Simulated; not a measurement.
**LaH₄S₂NO₈: ¹⁷O NMR of the central transition**

Cell: a computed structure from the Materials Project (it need not be an observed phase).

Space group P2_1/m (No. 11); a = 7.1701, b = 5.5497, c = 9.3553 Å, β = 98.55°.

| site | Wyckoff | site symmetry | x | y | z |
| --- | --- | --- | --- | --- | --- |
| La | 2e | m | 0.8022 | 0.2500 | 0.7239 |
| H3 | 2e | m | 0.8300 | 0.2500 | 0.1974 |
| H4 | 4f | 1 | 0.6238 | 0.3996 | 0.1465 |
| H6 | 2e | m | 0.3427 | 0.7500 | 0.6958 |
| S11 | 2e | m | 0.2761 | 0.2500 | 0.5659 |
| S12 | 2e | m | 0.1887 | 0.2500 | 0.0732 |
| N | 2e | m | 0.3154 | 0.7500 | 0.8006 |
| O17 | 2e | m | 0.9344 | 0.7500 | 0.0675 |
| O18 | 2e | m | 0.9002 | 0.7500 | 0.3685 |
| O19 | 2e | m | 0.4405 | 0.2500 | 0.6837 |
| O20 | 4f | 1 | 0.7182 | 0.5294 | 0.5233 |
| O21 | 4f | 1 | 0.3101 | 0.0296 | 0.0875 |
| O24 | 2e | m | 0.0775 | 0.2500 | 0.1975 |

One atom of each set is listed.

Level of theory: DFT, PBE, plane waves and PAW, scalar-relativistic, 420 eV cutoff, Γ-centred 3×4×3 k-points, Fermi–Dirac smearing 0.02 eV.

¹⁷O has I = 5/2 and Q = -25.58 mb (Pyykkö 2018); at 21.1 T its Larmor frequency is ν₀ = 121.8 MHz. Only the quadrupole interaction is simulated: positions count from each site's isotropic chemical shift, and J coupling is left out, as are shift anisotropy and dipolar coupling, which fast spinning averages.

(1) Simulate the second-order pattern (fast magic-angle spinning, Gaussian broadening 0.4 kHz) of site O18 (1 S at 1.49 Å; also 1 La at 2.42 Å).

Answers

(1) The calculation gives C_Q = -8.58 MHz and η = 0.06, so ν_Q = 1.29 MHz and the centre of gravity lies at -29.8 ppm (-3.63 kHz).

```tsv
offset (kHz)	height
-9.453	0
-9.170	2
-8.886	5
-8.602	6
-8.318	6
-8.035	6
-7.751	6
-7.467	6
-7.183	6
-6.900	7
-6.616	7
-6.332	7
-6.049	15
-5.765	54
-5.481	80
-5.197	62
-4.914	50
-4.630	45
-4.346	42
-4.062	41
-3.779	40
-3.495	40
-3.211	41
-2.928	43
-2.644	46
-2.360	50
-2.076	58
-1.793	75
-1.509	100
-1.225	68
-0.941	13
-0.658	0
```

At O18 V_zz points along its bond to S (within 1°).

The largest force is 0.3 eV/Å, so the atoms aren't at the calculated equilibrium and relaxing them would move these values.

The run behind this (32 atoms in its input) took 92 s of wall time on one thread of Arm Neoverse V1. Command: `dft run input.yaml --threads 1 --pin off --max-ram 2560MiB --backend cpu --events-out ev --progress --plain --runs-dir out`. The host was shared, so the time is rough. The program was a development build.
